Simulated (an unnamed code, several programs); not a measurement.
CsBrF6 (started from an entry of an open crystallographic database), relaxed with PBE in the unnamed code (plane waves, PAW): space group R-3 (No. 148), trigonal; a = 8.245 Å, c = 8.296 Å in the conventional setting, 20.35 Å³ an atom. Cs is surrounded by 12 F at 3.24–3.40 Å; Br is surrounded by 6 F at 1.90 Å; F is surrounded by 1 Br at 1.90 Å and 2 Cs at 3.24–3.40 Å. The cell was then scaled with its shape and fractional coordinates held, which makes it stiffer than a relaxed compression. No spin polarisation and no zero-point or thermal motion.

```csv
V (Å³/atom),E (meV/atom)
19.128,13.59
20.349,0.00
20.959,2.87
21.570,10.58
```

(1) Pass a cubic E = c₀ + c₁u + c₂u² + c₃u³, with u = V − 20.502 Å³, through these points.

(2) Where is the minimum, and what bulk modulus follows?

(3) Predict the energy and the pressure at the withheld volume, 19.738 Å³.

Answers

(1) c₀ = 0.20, c₁ = +2.509, c₂ = 7.699, c₃ = -0.8874 (meV and Å³).

(2) dE/du = 0 at u = -0.159, so V₀ = 20.34 Å³. B = V₀ d²E/dV² = 20.34 × (2c₂ + 6c₃u) = 20.34 × 16.242 = 330 meV/Å³, and 1 meV/Å³ is 0.16022 GPa: 53 GPa. A third-order Birch-Murnaghan fit to all five points gives 20.34 Å³ and 52 GPa.

(3) With u = -0.764: E ≈ 3.17 meV and P = −dE/dV ≈ +1.73 GPa. The run gives 3.17 meV and, from its stress, +1.72 GPa.

Run times: 5 of the runs behind this (PBE single point; inputs of 8 atoms) took 2.1 to 2.4 s of wall time each (median 2.2 s), on 2 threads of Arm Neoverse V2. Launch command: `dft run input.yaml --threads 2 --pin off --max-ram 3686MiB --backend cpu --events-out ev --progress --plain --runs-dir out`. The hosts were shared, so the times are rough. The unnamed code was a development build.
